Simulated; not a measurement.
**Ga$_{2}$AsP: random displacements**

All numbers below come from DFT PBEsol, scalar-relativistic, plane waves, PAW. Cutoff 420 eV, Γ-centred 12×12×12 k-points, Gaussian smearing of 0.05 eV. No spin polarisation. Energies are free energies at this smearing, counted from the undisturbed cell; pressure is positive in compression.

Reference structure (as given, not relaxed at this level, and it needn't be the usual structure):

```
CELL_PARAMETERS angstrom
1.96511 1.13456 6.41726
-1.96511 1.13456 6.41726
0.00000 -2.26911 6.41726
ATOMIC_POSITIONS crystal
Ga 0.99756 0.99756 0.99756
Ga 0.50249 0.50249 0.50249
P 0.62502 0.62502 0.62502
As 0.12493 0.12493 0.12493
```

The atoms are displaced (Å, in the unstrained cell):

```
atom ux uy uz
 Ga1  -0.449  -0.204   0.167
 Ga2   0.379   0.175  -0.324
  P3   0.547  -0.061  -0.055
 As4  -0.477   0.091   0.212
```

The cell is not strained.

Task: What are the energy change, the stress and the forces?

Result: ΔE = 3437.2 meV/atom; stress (xx, yy, zz, yz, xz, xy; compression positive) (69.06, 65.72, 11.14, -31.14, -10.47, 52.53) GPa.
| atom | Fx (eV/Å) | Fy | Fz |
| --- | --- | --- | --- |
| Ga1 | 5.00 | -6.28 | 3.95 |
| Ga2 | -31.23 | -29.59 | 10.23 |
| P3 | -5.49 | 6.53 | -4.51 |
| As4 | 31.73 | 29.34 | -9.67 |

Cost: 1 run of about 5.8 core-minutes, on Arm Neoverse V1 (shared hosts).